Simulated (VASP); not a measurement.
# MoSe2 in VASP: notebook, part 2 of 2

VASP 6.6.1. The steps go on from the part before.

## (3) Optical spectrum, PBE

Input file INCAR:

```
PREC = Accurate ; ENCUT = 520
EDIFF = 1E-6 ; ISMEAR = 0
SIGMA = 0.02 ; LREAL = F
LASPH = T ; NELM = 100
ALGO = Fast ; ISIF = 2
LWAVE = F ; LCHARG = F
GGA = PE ; LOPTICS = T
NBANDS = 58 ; NEDOS = 2000
CSHIFT = 0.1
```

Input file KPOINTS:

```
Automatic mesh
0
Gamma
  9 9 2
```

Input file POSCAR:

```
MoSe2
1.0
    3.3210629485      0.0000000000      0.0000000000
   -1.6605314743      2.8761248810      0.0000000000
    0.0000000000      0.0000000000     22.8938069200
Mo Se
2 4
Direct
    0.3333333333      0.6666666667      0.8519634500
    0.6666666667      0.3333333333      0.1480365500
    0.6666666667      0.3333333333      0.7797620600
    0.3333333333      0.6666666667      0.0757608300
    0.6666666667      0.3333333333      0.9242391700
    0.3333333333      0.6666666667      0.2202379400
```

Potentials or basis: VASP PAW PBE potentials, release 64 (Mo_sv, Se).

Launch:

```console
cat potpaw_PBE.64/Mo_sv/POTCAR potpaw_PBE.64/Se/POTCAR > POTCAR
mpirun -np 1 vasp_std > vasp.out
```

OUTCAR:

```text
PREC = Accurate
   ENCUT = 520
   EDIFF = 1E-6
   ISMEAR = 0
   LREAL = F
   LASPH = T
   NELM = 100
   ISIF = 2
   GGA = PE

 ion  position               nearest neighbor table
   1  0.333  0.667  0.852-   3 2.53   3 2.53   3 2.53   5 2.53   5 2.53   5 2.53
   2  0.667  0.333  0.148-   6 2.53   6 2.53   6 2.53   4 2.53   4 2.53   4 2.53
   3  0.667  0.333  0.780-   1 2.53   1 2.53   1 2.53
   4  0.333  0.667  0.076-   2 2.53   2 2.53   2 2.53
   5  0.667  0.333  0.924-   1 2.53   1 2.53   1 2.53
   6  0.333  0.667  0.220-   2 2.53   2 2.53   2 2.53

  LATTYP: Found a hexagonal cell.
 ALAT       =     3.3210629485
 C/A-ratio  =     6.8935179113

  Lattice vectors:

 A1 = (   3.3210629485,   0.0000000000,   0.0000000000)
 A2 = (  -1.6605314743,   2.8761248810,   0.0000000000)
 A3 = (   0.0000000000,   0.0000000000,  22.8938069200)

Analysis of symmetry for initial positions (statically):
=====================================================================
 Subroutine PRICEL returns:
 Original cell was already a primitive cell.

 Routine SETGRP: Setting up the symmetry group for a
 hexagonal supercell.

 Subroutine GETGRP returns: Found 12 space group operations
 (whereof 12 operations were pure point group operations)
 out of a pool of 24 trial point group operations.

The static configuration has the point symmetry D_3d.

Analysis of symmetry for dynamics (positions and initial velocities):
=====================================================================
 Subroutine PRICEL returns:
 Original cell was already a primitive cell.

 Routine SETGRP: Setting up the symmetry group for a
 hexagonal supercell.

 Subroutine GETGRP returns: Found 12 space group operations
 (whereof 12 operations were pure point group operations)
 out of a pool of 24 trial point group operations.

The dynamic configuration has the point symmetry D_3d.

 Subroutine INISYM returns: Found 12 space group operations
 (whereof 12 operations are pure point group operations),
 and found     1 'primitive' translations

----------------------------------------------------------------------------------------

                                     Primitive cell

[... 147 lines left out ...]

 E-fermi :   1.1838     XC(G=0):  -6.4742

 val. band max:        1.1010163107   @ k =   0.0000   0.0000   0.0000
 cond. band min:       2.3806834180   @ k =   0.3333   0.3333   0.0000
 fundamental gap:      1.2796671072
 Fermi energy:         1.1837854059

 k-point     1 :       0.0000    0.0000    0.0000
  band No.  band energies     occupation
      1     -59.8644      2.00000
      2     -59.8644      2.00000
      3     -34.0103      2.00000
      4     -34.0102      2.00000
      5     -33.8554      2.00000
      6     -33.8554      2.00000
[... 973 lines left out ...]
     37       7.9053      0.00000
     38       7.9053      0.00000
 [bands above 38 left out]

------------------------ aborting loop because EDIFF is reached ----------------------------------------

  FORCE on cell =-STRESS in cart. coord.  units (eV):
  Direction    XX          YY          ZZ          XY          YZ          ZX
  --------------------------------------------------------------------------------------
  -------------------------------------------------------------------------------------
  Total        0.7410827      0.7410827      2.0480871     -0.0000000      0.0000000     -0.0000000
  in kB        5.4296818      5.4296818     15.0056958     -0.0000000      0.0000000     -0.0000000
  external PRESSURE =       8.6216865 kB  Pullay stress =       0.0000000 kB

 VOLUME and BASIS-vectors are now :
 -----------------------------------------------------------------------------
  energy-cutoff  :      520.00
  volume of cell :      218.68
      direct lattice vectors                 reciprocal lattice vectors
     3.321062948  0.000000000  0.000000000     0.301108415  0.173845024  0.000000000
    -1.660531474  2.876124881  0.000000000     0.000000000  0.347690049  0.000000000
     0.000000000  0.000000000 22.893806920     0.000000000  0.000000000  0.043679935

 POSITION                                       TOTAL-FORCE (eV/Angst)
 -----------------------------------------------------------------------------------
     -0.00000      1.91742     19.50469         0.000000      0.000000      0.001525
      1.66053      0.95871      3.38912        -0.000000     -0.000000     -0.001525
      1.66053      0.95871     17.85172        -0.000000      0.000000     -0.286315
     -0.00000      1.91742      1.73445        -0.000000      0.000000     -0.234992
      1.66053      0.95871     21.15935        -0.000000     -0.000000      0.234992
     -0.00000      1.91742      5.04208        -0.000000      0.000000      0.286315
 -----------------------------------------------------------------------------------
    total drift:                                0.000000     -0.000000      0.000000

  FREE ENERGIE OF THE ION-ELECTRON SYSTEM (eV)
  ---------------------------------------------------
  free  energy   TOTEN  =       -39.9600208086 eV

  energy  without entropy=      -39.9600208086  energy(sigma->0) =      -39.96002081

 electrical conductivity sigma (Mega S m-1) (frequency dependency in vasprun.xml)
  --------------------------------------------------------------------------------------
       0.000      -0.000       0.000
      -0.000       0.000       0.000
       0.000       0.000       0.000

  frequency dependent IMAGINARY DIELECTRIC FUNCTION (independent particle, no local field effects) density-density
     E(ev)      X         Y         Z        XY        YZ        ZX
  --------------------------------------------------------------------------------------------------------------
     0.00000     0.00000     0.00000     0.00000     0.00000     0.00000     0.00000
     0.91464     0.38044     0.38044     0.04364    -0.00000    -0.00000    -0.00000
     1.82929     4.20301     4.20301     0.17447    -0.00000     0.00000     0.00000
     2.74393    12.87877    12.87877     1.99655    -0.00000    -0.00000    -0.00000
     3.65858     8.81398     8.81398     2.91912    -0.00000    -0.00000    -0.00000
     4.57322     8.72933     8.72933    11.20550    -0.00000    -0.00000    -0.00000
[... 92 lines left out ...]
    89.63512     0.00008     0.00008     0.00008    -0.00000     0.00000    -0.00000
    90.54977     0.00007     0.00007     0.00008    -0.00000     0.00000    -0.00000

  frequency dependent      REAL DIELECTRIC FUNCTION (independent particle, no local field effects) density-density
     E(ev)        X           Y           Z          XY          YZ          ZX
  --------------------------------------------------------------------------------------------------------------
     0.00000    10.25798    10.25798     5.81731    -0.00000    -0.00000    -0.00000
     0.91464    11.54983    11.54983     6.00318    -0.00000    -0.00000    -0.00000
     1.82929    16.53362    16.53362     6.79765    -0.00000    -0.00000     0.00000
     2.74393     5.75110     5.75110     7.49829    -0.00000     0.00000     0.00000
     3.65858     3.27375     3.27375     8.01322    -0.00000     0.00000    -0.00000
     4.57322    -0.44274    -0.44274     6.36458     0.00000     0.00000    -0.00000
[... 92 lines left out ...]
    89.63512     0.96775     0.96775     0.96706     0.00000    -0.00000     0.00000
    90.54977     0.96843     0.96843     0.96775     0.00000    -0.00000     0.00000

  frequency dependent IMAGINARY DIELECTRIC FUNCTION (independent particle, no local field effects) current-current
     E(ev)      X         Y         Z        XY        YZ        ZX
  --------------------------------------------------------------------------------------------------------------
     0.00000    40.45761    40.45761    21.06391    -0.00000    -0.00000     0.00000
     0.91464     2.68315     2.68315     1.13724    -0.00000    -0.00000     0.00000
     1.82929     5.89914     5.89914     0.80801    -0.00000    -0.00000    -0.00000
     2.74393    13.20823    13.20823     2.46818    -0.00000     0.00000    -0.00000
     3.65858     8.93256     8.93256     3.30129    -0.00000    -0.00000     0.00000
     4.57322     8.66103     8.66103    11.43423    -0.00000    -0.00000     0.00000
[... 92 lines left out ...]
    89.63512     0.00000     0.00000     0.00000    -0.00000     0.00000    -0.00000
    90.54977     0.00000     0.00000     0.00000    -0.00000     0.00000    -0.00000

  frequency dependent      REAL DIELECTRIC FUNCTION (independent particle, no local field effects) current-current
     E(ev)        X           Y           Z          XY          YZ          ZX
  --------------------------------------------------------------------------------------------------------------
     0.00000    10.19930    10.19930     5.80771    -0.00000    -0.00000     0.00000
     0.91464    11.45189    11.45189     5.99185    -0.00000    -0.00000     0.00000
     1.82929    16.06292    16.06292     6.77633    -0.00000    -0.00000     0.00000
     2.74393     4.82496     4.82496     7.35184    -0.00000    -0.00000     0.00000
     3.65858     2.79887     2.79887     7.85208    -0.00000    -0.00000     0.00000
     4.57322    -0.82444    -0.82444     5.87226     0.00000    -0.00000    -0.00000
[... 92 lines left out ...]
    89.63512     0.96776     0.96776     0.96706     0.00000     0.00000    -0.00000
    90.54977     0.96844     0.96844     0.96776     0.00000     0.00000    -0.00000
```

OSZICAR:

```text
N       E                     dE             d eps       ncg     rms          rms(c)
DAV:   1     0.389764182883E+03    0.38976E+03   -0.25807E+04  3096   0.773E+02
DAV:   2    -0.213816042318E+02   -0.41115E+03   -0.39166E+03  3342   0.219E+02
DAV:   3    -0.417010069711E+02   -0.20319E+02   -0.19966E+02  3358   0.440E+01
DAV:   4    -0.420050171268E+02   -0.30401E+00   -0.30379E+00  3288   0.547E+00
[... 11 lines left out ...]
RMM:  16    -0.399598967111E+02   -0.34136E-04   -0.15777E-06  3224   0.409E-03    0.344E-03
RMM:  17    -0.399599963207E+02   -0.99610E-04   -0.14400E-06  3267   0.293E-03    0.233E-03
RMM:  18    -0.399600080229E+02   -0.11702E-04   -0.22622E-07  3010   0.119E-03    0.142E-03
RMM:  19    -0.399600207858E+02   -0.12763E-04   -0.25781E-07  3117   0.109E-03    0.448E-04
RMM:  20    -0.399600208086E+02   -0.22715E-07   -0.58924E-09  2359   0.342E-04
   1 F= -.39960021E+02 E0= -.39960021E+02  d E =-.506869E-11
 imaginary and real dielectric function
```

Hardware: 1 thread of Intel Xeon Platinum 8375C at 2.90GHz (Ice Lake), shared host.

Results:

- Free energy: -39.9600 eV
- Largest force: 0.286 eV/Å
- Band gap on the k mesh: 1.28 eV, indirect (least direct gap 1.40 eV)

Forces on the atoms (eV/Å):
```
Mo   0.000  0.000  0.002
Mo   0.000  0.000 -0.002
Se   0.000  0.000 -0.286
Se   0.000  0.000 -0.235
Se   0.000  0.000  0.235
Se   0.000  0.000  0.286
```

Dielectric function (mean over the directions given):
```csv
energy (eV),real part,imaginary part
0.27,8.85,0.05
0.73,9.32,0.17
1.28,11.31,1.26
1.74,12.02,1.75
2.29,10.66,8.85
2.74,6.33,9.25
3.29,4.87,6.65
3.75,5.13,7.55
4.30,3.93,7.09
4.76,0.51,7.94
5.30,0.00,6.63
5.76,-1.36,5.35
6.31,-0.98,3.30
6.77,-0.12,2.60
7.32,0.09,2.35
7.77,0.53,2.18
8.32,0.64,2.17
8.78,1.13,2.42
9.33,0.90,3.32
9.79,-0.03,2.63
10.34,0.19,3.01
10.79,-0.70,2.70
11.34,-0.85,2.04
11.80,-0.69,1.64
12.35,-0.54,1.40
12.80,-0.44,1.34
13.35,-0.58,1.31
13.81,-0.51,1.04
14.36,-0.59,0.92
14.82,-0.50,0.81
15.37,-0.41,0.67
15.82,-0.39,0.51
16.37,-0.32,0.38
16.83,-0.25,0.26
17.38,-0.12,0.15
17.84,-0.01,0.09
18.38,0.10,0.10
18.84,0.15,0.06
19.39,0.23,0.04
19.94,0.30,0.03
```

Caveat: spectra need much finer meshes, so this one isn't converged; independent-particle spectra lack excitons. A hybrid or GW would open this gap; PBE tends to underestimate it.
